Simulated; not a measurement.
# CdP2: properties at the relaxed cell

The task here is to estimate one member of a computed series from the others.

Computed with an electronic-structure code (DFT PBE, scalar-relativistic, plane waves, PAW, unless a step's input says otherwise).

## The starting structure

The structure is tetragonal, space group P4_32_12 (No. 96). The conventional cell has a = 5.359 Å, b = 5.359 Å, c = 19.975 Å, α = 90.00°, β = 90.00°, γ = 90.00°. Cd (site symmetry 1) has 4 P at 2.57 to 2.62 Å as nearest neighbours. Around P (site symmetry 1) lie 2 P at 2.19 to 2.23 Å and 2 Cd at 2.57 to 2.62 Å. Around P (site symmetry 1) lie 2 P at 2.19 to 2.23 Å and 2 Cd at 2.62 Å.

As a file:

```xyz
24
Lattice="5.3591 0.0000 0.0000 0.0000 5.3591 0.0000 0.0000 0.0000 19.9749" Properties=species:S:1:pos:R:3 pbc="T T T"
Cd    0.6817    3.4994    0.9694
Cd    4.5392    3.3612   15.9506
Cd    4.6774    1.8597   10.9569
Cd    0.8199    1.9979    5.9631
Cd    3.3612    4.5392    4.0243
Cd    1.8597    4.6774    9.0180
Cd    1.9979    0.8199   14.0117
Cd    3.4994    0.6817   19.0055
P     4.2166    1.6512    1.3025
P     1.0283    1.5371   16.2836
P     1.1425    3.7079   11.2899
P     4.3308    3.8220    6.2962
P     1.5371    1.0283    3.6913
P     3.7079    1.1425    8.6850
P     3.8220    4.3308   13.6787
P     1.6512    4.2166   18.6724
P     5.2511    5.4849    2.4790
P     2.5538    2.5715   17.4601
P     0.1080   -0.1258   12.4664
P     2.8054    2.7876    7.4727
P     2.5715    2.5538    2.5148
P    -0.1258    0.1080    7.5085
P     2.7876    2.8054   12.5022
P     5.4849    5.2511   17.4959
```

This cell was relaxed beforehand with the same method: volume 23.90 Å³/atom, gap on the mesh 1.55 eV.

The first run:

Contents of input.yaml:

```yaml
crystal:
  lattice:
    - [5.3591019099, 0.0, 0.0]
    - [0.0, 5.3591019099, 0.0]
    - [0.0, 0.0, 19.9748788581]
  atoms:
    - { symbol: Cd, position: [0.1271975135, 0.6529875062, 0.0485321691] }
    - { symbol: Cd, position: [0.8470124938, 0.6271975135, 0.7985321691] }
    - { symbol: Cd, position: [0.8728024865, 0.3470124938, 0.5485321691] }
    - { symbol: Cd, position: [0.1529875062, 0.3728024865, 0.2985321691] }
    - { symbol: Cd, position: [0.6271975135, 0.8470124938, 0.2014678309] }
    - { symbol: Cd, position: [0.3470124938, 0.8728024865, 0.4514678309] }
    - { symbol: Cd, position: [0.3728024865, 0.1529875062, 0.7014678309] }
    - { symbol: Cd, position: [0.6529875062, 0.1271975135, 0.9514678309] }
    - { symbol: P, position: [0.7868137828, 0.3081157127, 0.0652046817] }
    - { symbol: P, position: [0.1918842873, 0.2868137828, 0.8152046817] }
    - { symbol: P, position: [0.2131862172, 0.6918842873, 0.5652046817] }
    - { symbol: P, position: [0.8081157127, 0.7131862172, 0.3152046817] }
    - { symbol: P, position: [0.2868137828, 0.1918842873, 0.1847953183] }
    - { symbol: P, position: [0.6918842873, 0.2131862172, 0.4347953183] }
    - { symbol: P, position: [0.7131862172, 0.8081157127, 0.6847953183] }
    - { symbol: P, position: [0.3081157127, 0.7868137828, 0.9347953183] }
    - { symbol: P, position: [0.979844034, 1.0234741653, 0.1241041456] }
    - { symbol: P, position: [0.4765258347, 0.479844034, 0.8741041456] }
    - { symbol: P, position: [0.020155966, -0.0234741653, 0.6241041456] }
    - { symbol: P, position: [0.5234741653, 0.520155966, 0.3741041456] }
    - { symbol: P, position: [0.479844034, 0.4765258347, 0.1258958544] }
    - { symbol: P, position: [-0.0234741653, 0.020155966, 0.3758958544] }
    - { symbol: P, position: [0.520155966, 0.5234741653, 0.6258958544] }
    - { symbol: P, position: [1.0234741653, 0.979844034, 0.8758958544] }
basis:
  ecutwfc: 420
kpoints:
  mp_grid: { grid: [6, 6, 2] }
hamiltonian:
  xc: pbesol
scf:
  occupations: { method: gaussian, width: 0.02 }
output:
  forces: true
  stress: true
  eigenvalues: true
  write_density: true
  write_potential: true
  elf: true
  volumetric_format: npy
relax:
  adjacent_minimum: "off"
  f_tol: 0.005
  max_steps: 50
  cell: { stress_tol: 0.05 }
```

The run is started by

```bash
$ dft run input.yaml --threads 8 --pin off --max-ram 22528MiB --backend cpu --events-out ev --progress --plain --runs-dir out
```

Steps of the session up to this table: Relaxing with PBEsol; Relaxing with PBE+D3(BJ); The cell under LDA.

One of the session's tables, all rows but one given; the rest of the session is left out.

It belongs to the step «Relaxed cells side by side». 

```
functional  a (Å)  b (Å)   c (Å)  volume (Å³/atom)  gap on the mesh (eV)
       PBE  5.359  5.359  19.975             23.90                  1.55
    PBEsol  5.270  5.270  19.700             22.80                  1.42
PBE+D3(BJ)  5.272  5.272  19.780             22.91                  1.48
       LDA      ?      ?       ?                 ?                     ?
```

Estimate the missing values for LDA.

As computed: a (Å): 5.219; b (Å): 5.219; c (Å): 19.497; volume (Å³/atom): 22.13; gap on the mesh (eV): 1.38. In the column «a (Å)» it is the lowest.

Wall time of the runs with 24 atoms in the input, where recorded: PBE cell relaxation, 2.4 min; PBEsol cell relaxation, 3.2 min; PBE+D3(BJ) cell relaxation, 3.2 min; LDA cell relaxation, 3.3 min. They ran on 8 threads of Intel Xeon at 2.7 GHz. Each time covers all that its run computed. The hosts were shared, and the program was a development build.
